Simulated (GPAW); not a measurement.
# Cr (Im-3m) in GPAW: notebook

The runs below take Cr through relaxation of cell and atoms, single point, with RPBE+D4, revPBE+D3(BJ), revPBE+D4, PBE.

All numbers are computed with GPAW 26.7.0; they aren't measurements. Logs are shortened: lines on timing, memory, paths and dates and some standing lists are left out, and cuts for length are marked. The log counts tension as positive stress, the text compression.

## (1) Starting point

Symmetry: Im-3m, No. 229, cubic system. Conventional cell: a = 2.969 Å, b = 2.969 Å, c = 2.969 Å, α = 90.00°, β = 90.00°, γ = 90.00°. Around Cr (site symmetry m-3m) lie 8 Cr at 2.57 Å.

## (2) Relaxation of cell and atoms, RPBE+D4, collinear spin, ferromagnetic start

File run.py:

```python
from ase import Atoms
from ase.calculators.mixing import SumCalculator
from ase.filters import FrechetCellFilter
from ase.io import write
from ase.optimize import BFGS
from dftd4.ase import DFTD4
from gpaw import GPAW, PW

atoms = Atoms(['Cr'],
              cell=[[-1.4844496776, 1.4844496776, 1.4844496776],
                    [1.4844496776, -1.4844496776, 1.4844496776],
                    [1.4844496776, 1.4844496776, -1.4844496776]],
              scaled_positions=[[0.0, 0.0, 0.0]],
              pbc=True)
atoms.set_initial_magnetic_moments([3.0])

calc = GPAW(mode=PW(600),
            xc='RPBE',
            kpts={'size': (12, 12, 12), 'gamma': True},
            occupations={'name': 'fermi-dirac', 'width': 0.05},
            nbands=11,
            convergence={'density': 1e-05, 'forces': 0.0001},
            maxiter=150,
            txt='gpaw.txt')
atoms.calc = SumCalculator([calc, DFTD4(method='rpbe')])
opt = BFGS(FrechetCellFilter(atoms), trajectory='relax.traj', logfile='-')
done = opt.run(fmax=0.01, steps=60)
calc.write('gs.gpw')
write('result.traj', atoms)
print('Converged:', done)
print('Cell:', atoms.cell.cellpar().round(4))
print('Volume:', round(atoms.get_volume(), 4))
print(atoms.get_scaled_positions().round(5))
```

Potentials or basis: the program's PAW data sets (release 1.2.1) made for this functional, pw.

On the command line:

```sh
$ OMP_NUM_THREADS=1 python run.py
```

gpaw.txt:

```text
__  _  _
 | _ |_)|_||  |
 |__||  | ||/\| - 26.7.0

Input parameters:
  mode=PW(ecut=600.0),
  convergence={'density': 1e-05, 'forces': 0.0001},
  kpts=MonkhorstPack(size=(12, 12, 12), gamma=True),
  maxiter=150,
  nbands=11,
  occupations=Occupations(name='fermi-dirac', width=0.05),
  xc=XC(name='RPBE')

Diagonalizing LCAO Hamiltonian
Converting LCAO to pw mode

       Cr

Atoms  # Å, Bohr magnetons
|   | symbol |        x |        y |        z |    initial magnetic moments |
|---|--------|----------|----------|----------|-----------------------------|
| 0 |     Cr | 0.000000 | 0.000000 | 0.000000 | ( 0.0000,  0.0000,  3.0000) |

Unit cell  # Å
| periodic |         x |         y |         z |  lengths |     angles |
|----------|-----------|-----------|-----------|----------|------------|
|      yes | -1.484450 |  1.484450 |  1.484450 | 2.571142 | 109.471221 |
|      yes |  1.484450 | -1.484450 |  1.484450 | 2.571142 | 109.471221 |
|      yes |  1.484450 |  1.484450 | -1.484450 | 2.571142 | 109.471221 |
[... 225 lines left out ...]
Stress tensor  # eV/Ang^3
|         x |         y |         z |
|-----------|-----------|-----------|
|  0.128974 | -0.000000 | -0.000000 |
| -0.000000 |  0.128974 |  0.000000 |
| -0.000000 |  0.000000 |  0.128974 |

Forces  # eV/Ang
|       x |       y |       z |
|---------|---------|---------|
| 0.00000 | 0.00000 | 0.00000 |  # Cr   0

Interpolating wave functions to new cell

       Cr

Atoms  # Å, Bohr magnetons
|   | symbol |         x |         y |         z |    initial magnetic moments |
|---|--------|-----------|-----------|-----------|-----------------------------|
| 0 |     Cr | -0.000000 | -0.000000 | -0.000000 | ( 0.0000,  0.0000,  0.0000) |

Unit cell  # Å
| periodic |         x |         y |         z |  lengths |     angles |
|----------|-----------|-----------|-----------|----------|------------|
|      yes | -1.433999 |  1.433999 |  1.433999 | 2.483759 | 109.471221 |
|      yes |  1.433999 | -1.433999 |  1.433999 | 2.483759 | 109.471221 |
|      yes |  1.433999 |  1.433999 | -1.433999 | 2.483759 | 109.471221 |
[... 218 lines left out ...]
No gap
No difference between direct/indirect transitions

Stress tensor  # eV/Ang^3
|        x |         y |         z |
|----------|-----------|-----------|
| 0.008053 |  0.000000 |  0.000000 |
| 0.000000 |  0.008053 | -0.000000 |
| 0.000000 | -0.000000 |  0.008053 |

Forces  # eV/Ang
|        x |       y |       z |
|----------|---------|---------|
| -0.00000 | 0.00000 | 0.00000 |  # Cr   0

Interpolating wave functions to new cell

       Cr
[... 205 lines left out ...]
Total magnetic moment: (0.000000, 0.000000, 0.000000)

Local magnetic moments
|        x |        y |         z |
|----------|----------|-----------|
| 0.000000 | 0.000000 | -0.000000 |  # Cr   0

Fermi level: 11.996
Eigenvalues  # (at kpt = [-0.000, -0.000, -0.000])
| band index |      eig [eV] | occ [0-1] |      eig [eV] | occ [0-1] |
|------------|---------------|-----------|---------------|-----------|
|          0 |         4.065 |     1.000 |         4.065 |     1.000 |
|          1 |        11.058 |     1.000 |        11.058 |     1.000 |
|          2 |        11.058 |     1.000 |        11.058 |     1.000 |
|          3 |        11.058 |     1.000 |        11.058 |     1.000 |
|          4 |        13.182 |     0.000 |        13.182 |     0.000 |
|          5 |        13.182 |     0.000 |        13.182 |     0.000 |
|          6 |        23.087 |     0.000 |        23.087 |     0.000 |
|          7 |        23.087 |     0.000 |        23.087 |     0.000 |
|          8 |        23.087 |     0.000 |        23.087 |     0.000 |
|          9 |        34.399 |     0.000 |        34.399 |     0.000 |
|         10 |        35.366 |     0.000 |        35.366 |     0.000 |
[... 4 lines left out ...]
Stress tensor  # eV/Ang^3
|         x |         y |         z |
|-----------|-----------|-----------|
| -0.096595 | -0.000000 |  0.000000 |
| -0.000000 | -0.096595 |  0.000000 |
|  0.000000 |  0.000000 | -0.096595 |

Forces  # eV/Ang
|        x |       y |       z |
|----------|---------|---------|
| -0.00000 | 0.00000 | 0.00000 |  # Cr   0

Interpolating wave functions to new cell

       Cr
[... 205 lines left out ...]
Total magnetic moment: (0.000000, 0.000000, 0.000000)

Local magnetic moments
|        x |        y |         z |
|----------|----------|-----------|
| 0.000000 | 0.000000 | -0.000000 |  # Cr   0

Fermi level: 11.822
Eigenvalues  # (at kpt = [-0.000, -0.000, -0.000])
| band index |      eig [eV] | occ [0-1] |      eig [eV] | occ [0-1] |
|------------|---------------|-----------|---------------|-----------|
|          0 |         3.933 |     1.000 |         3.933 |     1.000 |
|          1 |        10.901 |     1.000 |        10.901 |     1.000 |
|          2 |        10.901 |     1.000 |        10.901 |     1.000 |
|          3 |        10.901 |     1.000 |        10.901 |     1.000 |
|          4 |        12.993 |     0.000 |        12.993 |     0.000 |
|          5 |        12.993 |     0.000 |        12.993 |     0.000 |
|          6 |        22.916 |     0.000 |        22.916 |     0.000 |
|          7 |        22.916 |     0.000 |        22.916 |     0.000 |
|          8 |        22.916 |     0.000 |        22.916 |     0.000 |
|          9 |        34.224 |     0.000 |        34.224 |     0.000 |
|         10 |        35.088 |     0.000 |        35.088 |     0.000 |
[... 4 lines left out ...]
Stress tensor  # eV/Ang^3
|         x |         y |         z |
|-----------|-----------|-----------|
| -0.075529 |  0.000000 | -0.000000 |
|  0.000000 | -0.075529 |  0.000000 |
| -0.000000 |  0.000000 | -0.075529 |

Forces  # eV/Ang
|        x |        y |       z |
|----------|----------|---------|
| -0.00000 | -0.00000 | 0.00000 |  # Cr   0

Interpolating wave functions to new cell

       Cr
[... 175 lines left out ...]
SCF iterations
|iter     | |      energy | eigst |  dens |force |  magmom |
|---------|-|-------------|-------|-------|------|---------|
|iter:   1| |   -8.807692 | -4.14 |       |      |  +0.0000|
|iter:   2| |   -8.807691 | -7.44c| -3.26 |      |  +0.0000|
|iter:   3| |   -8.807691c| -6.20 | -3.32 |      |  +0.0000|
|iter:   4| |   -8.807692c| -7.72c| -4.23 |      |  +0.0000|
|iter:   5| |   -8.807692c| -7.49c| -4.44 |      |  +0.0000|
|iter:   6| |   -8.807692c| -8.40c| -5.61c|      |  +0.0000|
|iter:   7| |   -8.807692c|-10.06c| -5.89c|-25.04c|  -0.0000|

Converged in 7 steps
Energy contributions relative to reference atoms: (reference = -28587.401651)

Energy contributions:
  Kinetic:         -14.255221
  Coulomb:           8.585446
  Zero:              0.241185
  External:          0.000000
  Xc:               -3.377350
  Entropy:          -0.003504
  Spinorbit:         0.000000
  ----------------------------
  Free energy:      -8.809444
  Extrapolated:     -8.807692
[... 29 lines left out ...]
Stress tensor  # eV/Ang^3
|         x |         y |         z |
|-----------|-----------|-----------|
| -0.076727 | -0.000000 | -0.000000 |
| -0.000000 | -0.076727 |  0.000000 |
| -0.000000 |  0.000000 | -0.076727 |

Forces  # eV/Ang
|       x |        y |        z |
|---------|----------|----------|
| 0.00000 | -0.00000 | -0.00000 |  # Cr   0

# Writing to gs.gpw (mode='')
```

Wall time 1.9 min (1 thread of Arm Neoverse N1, shared host); peak memory 0.17 GiB.

Results:

```yaml
Free_energy: -9.7019 eV
Relaxed_volume: 11.20 Å³/atom
Relaxed_cell: a = 2.441 Å, b = 2.441 Å, c = 2.441 Å, α = 109.47°, β = 109.47°, γ = 109.47°
Space_group_after_relaxing_to_0.05_Å: Im-3m (No. 229)
Energy_gained_by_relaxing: 194.3 meV/atom
Ionic_steps: 5
Pressure_after_relaxing: 0.0 GPa
Band_gap_on_the_k_mesh: none (metal or under the smearing width)
Net_moment: 0.00 μB per cell
Dispersion_energy_per_atom: -0.892 eV
```

Step by step:
```csv
step,energy change (eV),largest force (eV/Å),pressure (GPa),volume (Å³)
1,0.0000,0.0000,-29.64,13.08
2,-0.1722,0.0000,-12.37,11.80
3,-0.1928,0.0000,2.92,11.08
4,-0.1943,0.0000,-0.18,11.21
5,-0.1943,0.0000,0.00,11.20
```

Final structure:
```
Cr
1.0
    -1.40942    1.40942    1.40942
     1.40942   -1.40942    1.40942
     1.40942    1.40942   -1.40942
Cr
1
Direct
  0.00000 0.00000 0.00000
```

Levels at points of the mesh, in eV from the Fermi level:
Spin up:
```
           k point  band 1  band 2  band 3  band 4  band 5  band 6  band 7
(0.00, 0.00, 0.00)   -7.89   -0.92   -0.92   -0.92    1.17    1.17   11.09
(0.50, 0.50, 0.00)   -4.48   -2.50    1.18    1.24    1.53    2.94   10.31
(0.50, 0.50, 0.50)   -4.40   -4.40    2.53    2.53    2.53   10.02   10.02
```
Spin down:
| k point | band 1 | band 2 | band 3 | band 4 | band 5 | band 6 | band 7 |
| --- | --- | --- | --- | --- | --- | --- | --- |
| (0.00, 0.00, 0.00) | -7.89 | -0.92 | -0.92 | -0.92 | 1.17 | 1.17 | 11.09 |
| (0.50, 0.50, 0.00) | -4.48 | -2.50 | 1.18 | 1.24 | 1.53 | 2.94 | 10.31 |
| (0.50, 0.50, 0.50) | -4.40 | -4.40 | 2.53 | 2.53 | 2.53 | 10.02 | 10.02 |

Caveat: each step starts from the last one's moments, so a moment once lost doesn't come back; the starting moments collapsed, and a magnetic state may lie lower; the real-space grid changes only in steps as the cell moves; pairwise dispersion overbinds metals, which lowers pressure and volume.

## (3) Relaxation of cell and atoms, revPBE+D3(BJ), collinear spin, ferromagnetic start

File run.py:

```python
from ase.calculators.mixing import SumCalculator
from ase.filters import FrechetCellFilter
from ase.io import read, write
from ase.optimize import BFGS
from dftd3.ase import DFTD3
from gpaw import GPAW, PW

atoms = read('POSCAR')
atoms.set_initial_magnetic_moments([3.0])

calc = GPAW(mode=PW(600),
            xc='revPBE',
            kpts={'size': (12, 12, 12), 'gamma': True},
            occupations={'name': 'fermi-dirac', 'width': 0.05},
            nbands=11,
            convergence={'density': 1e-05, 'forces': 0.0001},
            maxiter=150,
            txt='gpaw.txt')
atoms.calc = SumCalculator([calc, DFTD3(method='revpbe', damping='d3bj')])
opt = BFGS(FrechetCellFilter(atoms), trajectory='relax.traj', logfile='-')
done = opt.run(fmax=0.02, steps=40)
calc.write('gs.gpw')
write('result.traj', atoms)
print('Converged:', done)
print('Cell:', atoms.cell.cellpar().round(4))
print('Volume:', round(atoms.get_volume(), 4))
print(atoms.get_scaled_positions().round(5))
```

File POSCAR:

```
Cr
1.0
   -1.4844496776      1.4844496776      1.4844496776
    1.4844496776     -1.4844496776      1.4844496776
    1.4844496776      1.4844496776     -1.4844496776
Cr
1
Direct
    0.0000000000      0.0000000000      0.0000000000
```

Potentials or basis: the program's PAW data sets (release 1.2.1) made for this functional, pw.

On the command line:

```sh
$ OMP_NUM_THREADS=1 python run.py
```

Wall time 83 s (1 thread of Arm Neoverse N1, shared host); peak memory 0.18 GiB.

It converged, with:

- Free energy: -9.9093 eV
- Relaxed volume: 11.05 Å³/atom
- Relaxed cell: a = 2.430 Å, b = 2.430 Å, c = 2.430 Å, α = 109.47°, β = 109.47°, γ = 109.47°
- Space group after relaxing (to 0.05 Å): Im-3m (No. 229)
- Energy gained by relaxing: 235.9 meV/atom
- Ionic steps: 4
- Pressure after relaxing: -0.2 GPa
- Band gap on the k mesh: none (metal or under the smearing width)
- Net moment: 0.00 μB per cell
- Dispersion energy per atom: -0.991 eV

Step by step:
| step | energy change (eV) | largest force (eV/Å) | pressure (GPa) | volume (Å³) |
| --- | --- | --- | --- | --- |
| 1 | 0.0000 | 0.0000 | -32.64 | 13.08 |
| 2 | -0.2095 | 0.0000 | -13.70 | 11.67 |
| 3 | -0.2338 | 0.0000 | 3.64 | 10.90 |
| 4 | -0.2359 | 0.0000 | -0.23 | 11.05 |

Final structure:
```
Cr
1.0
    -1.40311    1.40311    1.40311
     1.40311   -1.40311    1.40311
     1.40311    1.40311   -1.40311
Cr
1
Direct
  0.00000 0.00000 0.00000
```

Levels at points of the mesh, in eV from the Fermi level:
Spin up:
| k point | band 1 | band 2 | band 3 | band 4 | band 5 | band 6 | band 7 |
| --- | --- | --- | --- | --- | --- | --- | --- |
| (0.00, 0.00, 0.00) | -7.94 | -0.94 | -0.94 | -0.94 | 1.19 | 1.19 | 11.19 |
| (0.50, 0.50, 0.00) | -4.55 | -2.55 | 1.20 | 1.28 | 1.55 | 3.00 | 10.47 |
| (0.50, 0.50, 0.50) | -4.49 | -4.49 | 2.58 | 2.58 | 2.58 | 10.13 | 10.13 |
Spin down:
```csv
k point,band 1,band 2,band 3,band 4,band 5,band 6
"(0.00, 0.00, 0.00)",-7.94,-0.94,-0.94,-0.94,1.19,1.19
"(0.50, 0.50, 0.00)",-4.55,-2.55,1.20,1.28,1.55,3.00
"(0.50, 0.50, 0.50)",-4.49,-4.49,2.58,2.58,2.58,10.13
```

Caveat: each step starts from the last one's moments, so a moment once lost doesn't come back; the starting moments collapsed, and a magnetic state may lie lower; the real-space grid changes only in steps as the cell moves; the volume moved by over 15 % at a fixed basis, so the end points are rough; pairwise dispersion overbinds metals, which lowers pressure and volume.

## (4) Relaxation of cell and atoms, revPBE+D4, collinear spin, ferromagnetic start

run.py: that of step 3 with these lines changed.

```diff
@@ -3,4 +3,4 @@
 from ase.io import read, write
-from ase.optimize import BFGS
-from dftd3.ase import DFTD3
+from ase.optimize import LBFGS
+from dftd4.ase import DFTD4
 from gpaw import GPAW, PW
@@ -18,5 +18,5 @@
             txt='gpaw.txt')
-atoms.calc = SumCalculator([calc, DFTD3(method='revpbe', damping='d3bj')])
-opt = BFGS(FrechetCellFilter(atoms), trajectory='relax.traj', logfile='-')
-done = opt.run(fmax=0.02, steps=40)
+atoms.calc = SumCalculator([calc, DFTD4(method='revpbe')])
+opt = LBFGS(FrechetCellFilter(atoms), trajectory='relax.traj', logfile='-')
+done = opt.run(fmax=0.01, steps=100)
 calc.write('gs.gpw')
```

POSCAR is that of step 3.

On the command line:

```sh
$ OMP_NUM_THREADS=1 python run.py
```

Run time: 1.8 min. Hardware: 1 thread of Arm Neoverse N1, shared host; peak memory 0.19 GiB.

It converged, with:

| Item | Value |
| --- | --- |
| Free energy | -9.7067 eV |
| Relaxed volume | 11.19 Å³/atom |
| Relaxed cell | a = 2.441 Å, b = 2.441 Å, c = 2.441 Å, α = 109.47°, β = 109.47°, γ = 109.47° |
| Space group after relaxing (to 0.05 Å) | Im-3m (No. 229) |
| Energy gained by relaxing | 197.6 meV/atom |
| Ionic steps | 5 |
| Pressure after relaxing | 0.0 GPa |
| Band gap on the k mesh | none (metal or under the smearing width) |
| Net moment | 0.00 μB per cell |
| Dispersion energy per atom | -0.776 eV |

Step by step:
```csv
step,energy change (eV),largest force (eV/Å),pressure (GPa),volume (Å³)
1,0.0000,0.0000,-29.99,13.08
2,-0.1758,0.0000,-12.36,11.78
3,-0.1961,0.0000,2.95,11.07
4,-0.1976,0.0000,-0.18,11.20
5,-0.1976,0.0000,0.00,11.19
```

Final structure:
```
Cr
1.0
    -1.40915    1.40915    1.40915
     1.40915   -1.40915    1.40915
     1.40915    1.40915   -1.40915
Cr
1
Direct
  0.00000 0.00000 0.00000
```

Levels at points of the mesh, in eV from the Fermi level:
Spin up:
```csv
k point,band 1,band 2,band 3,band 4,band 5,band 6,band 7
"(0.00, 0.00, 0.00)",-7.90,-0.92,-0.92,-0.92,1.17,1.17,11.19
"(0.50, 0.50, 0.00)",-4.49,-2.51,1.18,1.25,1.53,2.94,10.31
"(0.50, 0.50, 0.50)",-4.41,-4.41,2.54,2.54,2.54,10.08,10.08
```
Spin down:
```csv
k point,band 1,band 2,band 3,band 4,band 5,band 6,band 7
"(0.00, 0.00, 0.00)",-7.90,-0.92,-0.92,-0.92,1.17,1.17,11.19
"(0.50, 0.50, 0.00)",-4.49,-2.51,1.18,1.25,1.53,2.94,10.31
"(0.50, 0.50, 0.50)",-4.41,-4.41,2.54,2.54,2.54,10.08,10.08
```

Caveat: each step starts from the last one's moments, so a moment once lost doesn't come back; the starting moments collapsed, and a magnetic state may lie lower; the real-space grid changes only in steps as the cell moves; pairwise dispersion overbinds metals, which lowers pressure and volume.

## (5) Single point, PBE, collinear spin, ferromagnetic start

File run.py:

```python
from ase.dft.bandgap import bandgap
from ase.io import read, write
from ase.units import Bohr, GPa
from gpaw import GPAW, PW
from gpaw.elf import elf_from_dft_calculation

atoms = read('POSCAR')
atoms.set_initial_magnetic_moments([3.0])

calc = GPAW(mode=PW(600),
            xc='PBE',
            kpts={'size': (12, 12, 12), 'gamma': True},
            occupations={'name': 'methfessel-paxton', 'order': 0, 'width': 0.027000000000000003},
            nbands=11,
            convergence={'density': 1e-05, 'energy': 1e-05},
            maxiter=150,
            txt='gpaw.txt')
atoms.calc = calc
energy = atoms.get_potential_energy()
forces = atoms.get_forces()
stress = atoms.get_stress()
calc.write('gs.gpw')
write('result.traj', atoms)
print(f'Energy: {energy:.6f} eV')
print('Forces (eV/A):')
print(forces.round(4))
print('Stress (GPa):', (stress / GPa).round(3))
print('Moments:', calc.get_magnetic_moments().round(3))
print('Fermi level:', round(calc.get_fermi_level(), 4), 'eV')
print(f'Gap: {bandgap(calc)[0]:.4f} eV, direct: {bandgap(calc, direct=True)[0]:.4f} eV')

# fields on the real-space grid
write('density.cube', atoms, data=calc.get_pseudo_density() * Bohr**3)
write('potential.cube', atoms, data=calc.get_electrostatic_potential())
write('spin.cube', atoms, data=(calc.get_pseudo_density(spin=0) - calc.get_pseudo_density(spin=1)) * Bohr**3)
write('elf.cube', atoms, data=elf_from_dft_calculation(calc).data)
```

POSCAR is that of step 4.

Potentials or basis: GPAW PAW data sets (gpaw-data 1.2.1), pw.

On the command line:

```sh
$ OMP_NUM_THREADS=1 python run.py
```

Run time: 30 s. Hardware: 1 thread of Arm Neoverse N1, shared host; peak memory 0.14 GiB.

Results (log left out):

- Free energy: -9.2514 eV
- Pressure: -25.5 GPa
- Band gap on the k mesh: none (metal or under the smearing width)
- Net moment: 0.00 μB per cell

Levels at points of the mesh, in eV from the Fermi level:
Spin up:
| k point | band 1 | band 2 | band 3 | band 4 | band 5 | band 6 |
| --- | --- | --- | --- | --- | --- | --- |
| (0.00, 0.00, 0.00) | -7.32 | -0.76 | -0.76 | -0.76 | 0.95 | 0.95 |
| (0.50, 0.50, 0.00) | -3.78 | -2.03 | 0.92 | 0.93 | 1.21 | 2.34 |
| (0.50, 0.50, 0.50) | -3.55 | -3.55 | 2.01 | 2.01 | 2.01 | 8.92 |
Spin down:
| k point | band 1 | band 2 | band 3 | band 4 | band 5 | band 6 | band 7 |
| --- | --- | --- | --- | --- | --- | --- | --- |
| (0.00, 0.00, 0.00) | -7.32 | -0.76 | -0.76 | -0.76 | 0.95 | 0.95 | 10.01 |
| (0.50, 0.50, 0.00) | -3.78 | -2.03 | 0.92 | 0.93 | 1.21 | 2.34 | 8.52 |
| (0.50, 0.50, 0.50) | -3.55 | -3.55 | 2.01 | 2.01 | 2.01 | 8.92 | 8.92 |

Caveat: the starting moments collapsed, and a magnetic state may lie lower; so large a pressure means that the cell lies far from this level's equilibrium, or that cutoff or potentials fall short.
